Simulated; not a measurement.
Independent-particle absorption of SiGe (F-43m, a = 5.598 Å, b = 5.598 Å, c = 5.598 Å, α = 90.00°, β = 90.00°, γ = 90.00°), no local fields or excitons, 0.1 eV broadening. Computed with DFT PBE, scalar-relativistic, plane waves, PAW.

Plane waves to 420 eV, a k mesh through Γ of 8×8×8 on the computed 2-atom cell and Gaussian smearing (0.02 eV); no spin polarisation. The spectrum is summed on a 12×12×12 mesh.

```
CELL_PARAMETERS angstrom
0.00000 2.79912 2.79912
2.79912 0.00000 2.79912
2.79912 2.79912 0.00000
ATOMIC_POSITIONS crystal
Si 0.00000 0.00000 0.00000
Ge 0.75000 0.75000 0.75000
```

| photon energy (eV) | ε2,zz |
| --- | --- |
| 0.0 | 0.00 |
| 0.4 | 0.00 |
| 0.8 | 0.00 |
| 1.2 | 0.00 |
| 1.6 | 0.91 |
| 2.0 | 8.90 |
| 2.4 | 17.38 |
| 2.8 | 19.17 |
| 3.2 | 22.00 |
| 3.6 | 35.10 |
| 4.0 | 24.74 |
| 4.4 | 14.29 |
| 4.8 | 16.14 |
| 5.2 | 9.75 |
| 5.6 | 6.47 |
| 6.0 | 5.04 |
| 6.4 | 3.74 |
| 6.8 | 2.88 |
| 7.2 | 2.36 |
| 7.6 | 2.53 |
| 8.0 | 2.04 |
| 8.4 | 1.69 |
| 8.8 | 1.49 |
| 9.2 | 1.19 |
| 9.6 | 1.00 |
| 10.0 | 0.87 |
| 10.4 | 0.76 |
| 10.8 | 0.66 |
| 11.2 | 0.56 |
| 11.6 | 0.52 |
| 12.0 | 0.45 |
| 12.4 | 0.36 |
| 12.8 | 0.31 |
| 13.2 | 0.29 |
| 13.6 | 0.29 |
| 14.0 | 0.27 |

The strongest peak lies near 3.8 eV. ε∞ (xx, yy, zz) = 15.7, 15.7, 15.7.

Cost: 1 run of about 0.38 core-minutes, on Arm Neoverse V1 (shared hosts).